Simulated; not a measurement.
## Structures of Li₆Br₃N: which is lowest?

Plane-wave DFT with scalar-relativistic PAW potentials, cutoff 420 eV, Γ-centred meshes chosen by cell and gap, Gaussian smearing with energies taken to zero width. Every cell was relaxed (cell and atoms) in a run of its own, within the symmetry of its start. Functional: PBEsol.

Relaxed structures (starts from databases or built by putting these elements on another compound's sites):
A. Fm-3m, 10 atoms in the computed cell, a = 8.882 Å; sites (symmetry × multiplicity) Li 4m.m × 24, Br -43m × 8 + m-3m × 4, N m-3m × 4; start: database
B. I4/mmm, 10 atoms in the computed cell, a = 6.623 Å, c = 8.622 Å; sites (symmetry × multiplicity) Li 4mm × 4 + m2m. × 8, Br -4m2 × 4 + 4/mmm × 2, N 4/mmm × 2; start: built

Rank them by energy. Could pressure change the order?

```csv
structure,group,E − E(lowest) (meV/atom),V (Å³/atom),gap on mesh (eV)
A,Fm-3m,0.0,17.52,2.19
B,I4/mmm,11.1,18.91,2.32
```

A is lowest, 11 meV/atom under B. The lowest is also the densest of these, so pressure wouldn't bring one of the others in at first order. Other structures may lie lower than all of these, and vibrations aren't counted.

Of two timed runs behind this (PBEsol cell relaxation; inputs of 10 atoms), the shorter needed 14 s of wall time and the longer 36 s, on one thread of Arm Neoverse V2. Launch command: `dft run input.yaml --threads 1 --pin off --max-ram 2560MiB --backend cpu --events-out ev --progress --plain --runs-dir out`. The hosts were shared with other jobs. The program was a development build.
